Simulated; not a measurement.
# LiCuO2 (C2/m): one cell, many starting occupations (series 2)

DFT+U has many self-consistent solutions. How far apart do the states of LiCuO2 (C2/m) lie when only the starting occupations change? Cell and atoms stay fixed.

Computed with an electronic-structure code (DFT PBEsol+U (U = 5 eV, J = 0.7 eV on Cu d), plane waves, PAW, unless a step's input says otherwise).

## 1. The structure to begin with

The structure is monoclinic, space group C2/m (No. 12). The conventional cell has a = 5.706 Å, b = 2.697 Å, c = 5.512 Å, α = 90.00°, β = 119.43°, γ = 90.00°. Cu (site symmetry 2/m) has 4 O at 1.83 Å as nearest neighbours. Li (site symmetry 2/m) is surrounded by 6 O at 2.11 to 2.12 Å. O (site symmetry m) is surrounded by 2 Cu at 1.83 Å and 3 Li at 2.11 to 2.12 Å.

Structure file:

```cif
data_structure
_symmetry_space_group_name_H-M 'P 1'
_symmetry_Int_Tables_number 1
_cell_length_a 3.1556
_cell_length_b 3.1556
_cell_length_c 5.5119
_cell_angle_alpha 116.377
_cell_angle_beta 116.377
_cell_angle_gamma 50.600
_cell_volume 36.94
loop_
_atom_site_label
_atom_site_type_symbol
_atom_site_fract_x
_atom_site_fract_y
_atom_site_fract_z
_atom_site_occupancy
Cu1 Cu 0.00000 0.00000 0.00000 1
Li1 Li 0.00000 0.00000 0.50000 1
O1 O 0.42472 0.42472 0.74786 1
O2 O 0.57528 0.57528 0.25214 1
```

Magnetic order typed: ferromagnetic.

The runs: random orbitals: single harmonics, second filling; random orbitals: fully mixed, first filling; random orbitals: single harmonics, first filling; random orbitals: fully mixed, one electron more; random orbitals: drawn by pairs, first filling.

An earlier series on this cell reached its lowest free state from «natural orbitals of the symmetric run, filled by rank», perhaps among other starts (it ended without moments).

## 2. Random orbitals: single harmonics, second filling

The input, input.yaml:

```yaml
crystal:
  lattice:
    - [2.85290778, -1.34857274, 0.0]
    - [2.85290778, 1.34857274, 0.0]
    - [-2.70862248, 0.0, 4.80049446]
  atoms:
    - { symbol: Cu, position: [0.0, 0.0, 0.0], spin: 0.3 }
    - { symbol: Li, position: [0.0, 0.0, 0.5] }
    - { symbol: O, position: [0.42472295, 0.42472295, 0.7478558] }
    - { symbol: O, position: [0.57527705, 0.57527705, 0.2521442] }
basis:
  ecutwfc: 420
  ecutrho_ratio: 4
kpoints:
  mp_grid: { grid: [8, 8, 4] }
hamiltonian:
  xc: pbesol
  hubbard:
    sites:
      - { site: 0, l: d, u: 5.0, j: 0.7, starting_ns: [{ spin: up, occupation_matrix: s0up }, { spin: down, occupation_matrix: s0down }] }
    occupation_matrices:
      s0up:
        matrix:
          - [0.97, 0.0, 0.0, 0.0, 0.0]
          - [0.0, 0.02, 0.0, 0.0, 0.0]
          - [0.0, 0.0, 0.97, 0.0, 0.0]
          - [0.0, 0.0, 0.0, 0.97, 0.0]
          - [0.0, 0.0, 0.0, 0.0, 0.97]
      s0down:
        matrix:
          - [0.97, 0.0, 0.0, 0.0, 0.0]
          - [0.0, 0.97, 0.0, 0.0, 0.0]
          - [0.0, 0.0, 0.02, 0.0, 0.0]
          - [0.0, 0.0, 0.0, 0.97, 0.0]
          - [0.0, 0.0, 0.0, 0.0, 0.97]
    ns_hold: { iters: 12 }
scf:
  occupations: { method: gaussian, width: 0.05 }
  lower_state_search: "off"
  max_iter: 150
output:
  forces: true
  stress: true
  eigenvalues: true
  populations: true
  hubbard: { sites: [{ site: 0, l: d }] }
magnetization:
  spin_polarized: true
```

The typed matrices put 0.97 on the chosen orbitals and 0.02 on the others, and are held for 12 cycles.

Started as:

```
dft run input.yaml --threads 2 --pin off --max-ram 3072MiB --backend cpu --events-out ev --progress --plain --runs-dir out
```

What it wrote, shortened:

```text
Warning: RAYON_NUM_THREADS=2 ignored (pool sized by the plan → 2); use --threads N
Cu: projections on atomic orbitals take those of the free atom [Ne] 3s2 3p6 3d10 4s1, of charge +0.00 (hamiltonian.pseudopotentials.projection_atoms); the dataset's partial waves leave at most 2.0e-6 of an orbital's norm unspanned inside its sphere
Li: projections on atomic orbitals take those of the free atom 1s2 2s1, of charge +0.00 (hamiltonian.pseudopotentials.projection_atoms); the dataset's partial waves leave at most 8.9e-11 of an orbital's norm unspanned inside its sphere
O: projections on atomic orbitals take those of the free atom [He] 2s2 2p4, of charge +0.00 (hamiltonian.pseudopotentials.projection_atoms); the dataset's partial waves leave at most 1.9e-8 of an orbital's norm unspanned inside its sphere
[...]
Pseudopotentials: kind: paw
Pseudopotential: Cu, paw, valence charge 19, recommended cutoff 420 eV (normal), Cu.paw
Pseudopotential: Li, paw, valence charge 3, recommended cutoff 420 eV (normal), Li.paw
Pseudopotential: O, paw, valence charge 6, recommended cutoff 420 eV (normal), O.paw
Functional definition: PBEsol
[...]
Crystal: 4 atoms, lattice volume = 36.938 Å³
Basis set: ecut = 420 eV, 733 PW (Γ), exchange–correlation on 48×48×80 points (8 copies of the dense FFT grid, shifted against one another)
Bands: 22, of which v1, the nominal top of the filled ones, is band 17 counted from 1 (16 counted from 0)
Symmetry: 4 space group operations
Space group: C2/m (ITA 12), of the structure as read, at distance tolerance 3.3e-5 Å
Magnetic group: BNS 12.58 (UNI 65), of the structure as read, at distance tolerance 3.3e-5 Å
k-points: 78 of 256
[...]
Starting moments: Σ|m| = 0.3 μB on 1 of 4 sites
[...]
WARN: the starting moments were not kept: the SCF closed with an absolute magnetisation of 5.6e-6 μB, where they sum to 0.3 μB in size (1 site). That is at most 0.1 of that sum. Measured as dr2_m measures the in/out step, that magnetisation stands 1.6e-11 eV from none, at or under the [...]
WARN: hamiltonian.hubbard: on 1 of 2 specified blocks the occupation matrix of this SCF's result fails the test of the specified filling. At site 0 ↑ (sites count from 0 in the list of atoms of the cell that this SCF solves) the least filled combination of the orbitals specified full has [...]
  site 0 (l=d) ↑: largest change of an orbital's occupation 0.9759; electrons 3.9000 specified, 4.6318 found; spectral distance 0.6441
  site 0 (l=d) ↓: largest change of an orbital's occupation 0.6651; electrons 3.9000 specified, 4.6318 found; spectral distance 0.6441
--- Forces (eV/Å), atoms counted from 1 ---
  atom   1  Cu    -0.00000000    -0.00000000     0.00000000
  atom   2  Li     0.00000000     0.00000000     0.00000000
  atom   3  O     -0.01978029    -0.00000000    -0.21838303
  atom   4  O      0.01978029     0.00000000     0.21838303
[...]
--- Stress (GPa, compression-positive) ---
        0.443605       0.000000      -0.554773
        0.000000       2.568416      -0.000000
       -0.554781      -0.000000       1.383545
  P = ⅓ Tr σ = 1.4652 GPa (14.652 kbar)
--- Band table (eV; the first three rows and the last of 156) ---
[... band rows left out ...]
[...]
Occupation matrices written to <dir>
--- Löwdin populations: 4 sites ---
  site symbol       q [e]    m [muB]
     0     Cu     17.8275    -0.0000
     1     Li      2.2888    -0.0000
     2      O      6.8437     0.0000
     3      O      6.8437     0.0000
  spilling = 0.005769 (of n_electrons = 34.000000)
--- Occupation matrices: 1 shell (run DFT+U table (all-electron-ortho-atomic); ε = 4.07e-4) ---
  Cu0 d_3D: site group C2h (2/m)
  Cu0 d_3D up     Tr n = 4.6318  λ = 0.662 0.978 0.997 0.997 0.998  [yz 0.95 Bg(1.00) | x2-y2 0.78 Ag(1.00) | z2 0.87 Ag(1.00) | xy 0.95 Bg(1.00) | xz 0.90 Ag(1.00)]
  Cu0 d_3D dn     Tr n = 4.6318  λ = 0.662 0.978 0.997 0.997 0.998  [yz 0.95 Bg(1.00) | x2-y2 0.78 Ag(1.00) | z2 0.87 Ag(1.00) | xy 0.95 Bg(1.00) | xz 0.90 Ag(1.00)]
  specified occupation → Cu0 d_3D up: matrix, ‖Δ‖_F = 1.0240, Tr Δ = -0.7318, displaced = 0.6736, d_λ = 0.6441; orbital distance = 1.4142
  specified occupation → Cu0 d_3D dn: matrix, ‖Δ‖_F = 0.6662, Tr Δ = -0.7318, displaced = 0.3659, d_λ = 0.6441; orbital distance = 0.3016
  Tr n, λ and their labels are of the run-group-symmetrised matrices; stabiliser: 8 of 8 elements of G0×{1,Θ} (closed), max defect 5.8e-6 at τ = 8.6e-5
```

Run time: 23 s. Hardware: 2 threads of Arm Neoverse N1, shared host; peak memory 0.43 GiB.

End state: a gap on the mesh of 0.56 eV, pressure 1.5 GPa, no moment over 0.05 μB in any sphere, largest force component 0.22 eV/Å, 4 symmetry operations imposed. The program reports that the typed filling wasn't kept.

The shells' filling, with natural orbitals sorted by occupation:

| shell | channel | electrons | over 0.8 | 0.2 to 0.8 | under 0.2 |
| --- | --- | --- | --- | --- | --- |
| Cu 3d (atom 1) | up | 4.63 | 4 | 1 | 0 |
| Cu 3d (atom 1) | down | 4.63 | 4 | 1 | 0 |

## 3. Random orbitals: fully mixed, first filling

input.yaml: that of step 2 with these lines changed.

```diff
@@ -6,3 +6,3 @@
   atoms:
-    - { symbol: Cu, position: [0.0, 0.0, 0.0], spin: 0.3 }
+    - { symbol: Cu, position: [0.0, 0.0, 0.0], spin: 2.0 }
     - { symbol: Li, position: [0.0, 0.0, 0.5] }
@@ -24,3 +24,3 @@
           - [0.97, 0.0, 0.0, 0.0, 0.0]
-          - [0.0, 0.02, 0.0, 0.0, 0.0]
+          - [0.0, 0.97, 0.0, 0.0, 0.0]
           - [0.0, 0.0, 0.97, 0.0, 0.0]
@@ -30,7 +30,7 @@
         matrix:
-          - [0.97, 0.0, 0.0, 0.0, 0.0]
-          - [0.0, 0.97, 0.0, 0.0, 0.0]
-          - [0.0, 0.0, 0.02, 0.0, 0.0]
-          - [0.0, 0.0, 0.0, 0.97, 0.0]
-          - [0.0, 0.0, 0.0, 0.0, 0.97]
+          - [0.89989, -0.17458, 0.13613, -0.02542, 0.1097]
+          - [-0.17458, 0.40136, 0.27019, 0.25553, 0.21927]
+          - [0.13613, 0.27019, 0.67034, 0.21313, -0.24066]
+          - [-0.02542, 0.25553, 0.21313, 0.20171, 0.16805]
+          - [0.1097, 0.21927, -0.24066, 0.16805, 0.7767]
     ns_hold: { iters: 12 }
```

The typed matrices put 0.97 on the chosen orbitals and 0.02 on the others, and are held for 12 cycles.

Started as:

```
dft run input.yaml --threads 2 --pin off --max-ram 3072MiB --backend cpu --events-out ev --progress --plain --runs-dir out
```

What it wrote, shortened:

```text
Warning: crystal.symmetry: narrowed to the stabiliser of the occupation matrices — unitary ops 4 → 2; lowered by the specified shell (site 0, l: d); largest admitted image defect 4.4e-16, smallest excluded 5.4e-1 — at a splitting's scale: the group the occupation matrices' own texture admits
Warning: RAYON_NUM_THREADS=2 ignored (pool sized by the plan → 2); use --threads N
Cu: projections on atomic orbitals take those of the free atom [Ne] 3s2 3p6 3d10 4s1, of charge +0.00 (hamiltonian.pseudopotentials.projection_atoms); the dataset's partial waves leave at most 2.0e-6 of an orbital's norm unspanned inside its sphere
Li: projections on atomic orbitals take those of the free atom 1s2 2s1, of charge +0.00 (hamiltonian.pseudopotentials.projection_atoms); the dataset's partial waves leave at most 8.9e-11 of an orbital's norm unspanned inside its sphere
O: projections on atomic orbitals take those of the free atom [He] 2s2 2p4, of charge +0.00 (hamiltonian.pseudopotentials.projection_atoms); the dataset's partial waves leave at most 1.9e-8 of an orbital's norm unspanned inside its sphere
[...]
Pseudopotentials: kind: paw
[...]
WARN: the starting moments were not kept: the SCF closed with an absolute magnetisation of 6.1e-6 μB, where they sum to 2 μB in size (1 site). That is at most 0.1 of that sum. Measured as dr2_m measures the in/out step, that magnetisation stands 2.0e-11 eV from none, at or under the [...]
        0.000001       2.568386      -0.000000
       -0.554755      -0.000000       1.383436
  P = ⅓ Tr σ = 1.4651 GPa (14.651 kbar)
--- Band table (eV; the first three rows and the last of 264) ---
[... band rows left out ...]
[...]
Occupation matrices written to <dir>
--- Löwdin populations: 4 sites ---
  site symbol       q [e]    m [muB]
     0     Cu     17.8275     0.0000
     1     Li      2.2888     0.0000
     2      O      6.8438    -0.0000
     3      O      6.8438    -0.0000
  spilling = 0.005769 (of n_electrons = 34.000000)
--- Occupation matrices: 1 shell (run DFT+U table (all-electron-ortho-atomic); ε = 4.62e-4) ---
  Cu0 d_3D: site group C2h (2/m)
  Cu0 d_3D up     Tr n = 4.6318  λ = 0.662 0.978 0.997 0.997 0.998  [yz 0.95 Bg(1.00) | x2-y2 0.78 Ag(1.00) | z2 0.87 Ag(1.00) | xy 0.95 Bg(1.00) | xz 0.90 Ag(1.00)]
  Cu0 d_3D dn     Tr n = 4.6318  λ = 0.662 0.978 0.997 0.997 0.998  [yz 0.95 Bg(1.00) | x2-y2 0.78 Ag(1.00) | z2 0.87 Ag(1.00) | xy 0.95 Bg(1.00) | xz 0.90 Ag(1.00)]
  specified occupation → Cu0 d_3D up: matrix, ‖Δ‖_F = 0.3113, Tr Δ = +0.2182, displaced = 0.1986, d_λ = 0.3113; orbital distance = 0.0000
  specified occupation → Cu0 d_3D dn: matrix, ‖Δ‖_F = 1.3073, Tr Δ = -1.6818, displaced = 1.0357, d_λ = 1.1542; orbital distance = 1.1990
  Tr n, λ and their labels are of the run-group-symmetrised matrices; stabiliser: 8 of 8 elements of G0×{1,Θ} (closed), max defect 7.8e-6 at τ = 9.8e-5
```

Wall time 39 s (2 threads of Arm Neoverse N1, shared host); peak memory 0.48 GiB.

It ends with a gap on the mesh of 0.56 eV, pressure 1.5 GPa, no moment over 0.05 μB in any sphere, largest force component 0.22 eV/Å, 2 symmetry operations imposed. The program reports that the typed filling wasn't kept.

The shells' filling, with natural orbitals sorted by occupation:

```
         shell  channel  electrons  over 0.8  0.2 to 0.8  under 0.2
Cu 3d (atom 1)       up       4.63         4           1          0
Cu 3d (atom 1)     down       4.63         4           1          0
```

[end of part 1 of 2]
